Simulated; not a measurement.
Input deck for the program, then the block of the output on the nuclei.

The cell is a Materials Project structure (computed, not necessarily an observed phase), atoms as given.

```yaml
crystal:
  lattice:
    - [7.1016234841, 0.0, 0.0]
    - [0.0, 10.29207918, 0.0]
    - [-0.0310918784, 0.0, 5.2490111535]
  atoms:
    - { symbol: Mg, position: [0.97953149, 0.85697808, 0.907858] }
    - { symbol: Mg, position: [0.02046851, 0.14302192, 0.092142] }
    - { symbol: Mg, position: [0.97953149, 0.64302192, 0.407858] }
    - { symbol: Mg, position: [0.02046851, 0.35697808, 0.592142] }
    - { symbol: Al, position: [0.64049189, 0.82964852, 0.32434569] }
    - { symbol: Al, position: [0.64049189, 0.67035148, 0.82434569] }
    - { symbol: Al, position: [0.35950811, 0.32964852, 0.17565431] }
    - { symbol: Al, position: [0.35950811, 0.17035148, 0.67565431] }
    - { symbol: P, position: [0.77930711, 0.09359558, 0.58713248] }
    - { symbol: P, position: [0.22069289, 0.90640442, 0.41286752] }
    - { symbol: P, position: [0.77930711, 0.40640442, 0.08713248] }
    - { symbol: P, position: [0.22069289, 0.59359558, 0.91286752] }
    - { symbol: O, position: [0.72900125, 0.78993327, 0.02775957] }
    - { symbol: O, position: [0.72900125, 0.71006673, 0.52775957] }
    - { symbol: O, position: [0.11645878, 0.96026988, 0.17966869] }
    - { symbol: O, position: [0.60414568, 0.33324966, 0.17116311] }
    - { symbol: O, position: [0.72249142, 0.98322248, 0.40911543] }
    - { symbol: O, position: [0.91029166, 0.18489738, 0.44029219] }
    - { symbol: O, position: [0.11645878, 0.53973012, 0.67966869] }
    - { symbol: O, position: [0.27099875, 0.28993327, 0.47224043] }
    - { symbol: O, position: [0.27099875, 0.21006673, 0.97224043] }
    - { symbol: O, position: [0.88354122, 0.46026988, 0.32033131] }
    - { symbol: O, position: [0.08970834, 0.68489738, 0.05970781] }
    - { symbol: O, position: [0.39585432, 0.83324966, 0.32883689] }
    - { symbol: O, position: [0.91029166, 0.31510262, 0.94029219] }
    - { symbol: O, position: [0.72249142, 0.51677752, 0.90911543] }
    - { symbol: O, position: [0.88354122, 0.03973012, 0.82033131] }
    - { symbol: O, position: [0.27750858, 0.01677752, 0.59088457] }
    - { symbol: O, position: [0.27750858, 0.48322248, 0.09088457] }
    - { symbol: O, position: [0.60414568, 0.16675034, 0.67116311] }
    - { symbol: O, position: [0.39585432, 0.66675034, 0.82883689] }
    - { symbol: O, position: [0.08970834, 0.81510262, 0.55970781] }
kpoints:
  mp_grid: { grid: [3, 2, 4] }
scf:
  occupations: { method: fermi_dirac, width: 0.02 }
hamiltonian:
  xc: pbe
  pseudopotentials: { kind: paw }
output:
  forces: true
  stress: true
  populations: true
  efg:
    quadrupole_moments_barn: { Mg: 0.1994, Al: 0.1466, O: -0.02558 }
    contact_densities: true
  write_density: true
  write_potential: true
  elf: true
  volumetric_format: npy
```

```sh
dft run input.yaml --threads 1 --pin off --max-ram 2560MiB --backend cpu --events-out ev --progress --plain --runs-dir out
```

Of the output, the block on the nuclei alone is shown; the set-up, the SCF iterations, energies, forces and stress are cut. One atom of each set with nearly equal values is shown.

```
--- PAW observables at the nuclei: V_zz in 10²¹ V/m², potentials from the cell's mean, atoms counted from 1 ---
  atom   1  Mg V_zz =    +0.677352   η = 0.2781   by run symmetry: allowed   C_q = +3.2658 MHz
            electrostatic potential = -1100.909258 V   contact ρ = 7796.026064 e/Å³
  atom   5  Al V_zz =    +1.605182   η = 0.3184   by run symmetry: allowed   C_q = +5.6900 MHz
            electrostatic potential = -1227.357448 V   contact ρ = 10079.716336 e/Å³
  atom   9  P  V_zz =    +1.617634   η = 0.0122   by run symmetry: allowed
            electrostatic potential = -1488.605673 V   contact ρ = 16006.530377 e/Å³
  atom  13  O  V_zz =    -4.008389   η = 0.5321   by run symmetry: allowed   C_q = +2.4793 MHz
            electrostatic potential = -620.803465 V   contact ρ = 2154.097675 e/Å³
  atom  15  O  V_zz =    +8.900800   η = 0.3886   by run symmetry: allowed   C_q = -5.5053 MHz
            electrostatic potential = -620.297637 V   contact ρ = 2154.945371 e/Å³
  atom  16  O  V_zz =   +10.325503   η = 0.0972   by run symmetry: allowed   C_q = -6.3865 MHz
            electrostatic potential = -620.148416 V   contact ρ = 2154.180502 e/Å³
  atom  17  O  V_zz =   +10.323697   η = 0.1270   by run symmetry: allowed   C_q = -6.3854 MHz
            electrostatic potential = -620.041887 V   contact ρ = 2153.941133 e/Å³
  atom  18  O  V_zz =    +8.852679   η = 0.5024   by run symmetry: allowed   C_q = -5.4756 MHz
            electrostatic potential = -620.266652 V   contact ρ = 2155.107092 e/Å³
```

Hardware: 1 thread of Arm Neoverse V1 (aarch64; 8 cores open to the job, memory cap 2.5 GiB, no GPU), a shared host with a load of 0.5 a core. Wall time 1.7 min, CPU time 1.7 min, peak memory 0.9 GiB.

At this cell the PBE pressure is 7 GPa, so with PBE the cell would grow if it were relaxed. The entry's cell may itself be off. The largest force is 0.7 eV/Å, so the atoms aren't at the calculated equilibrium and relaxing them would move these values.
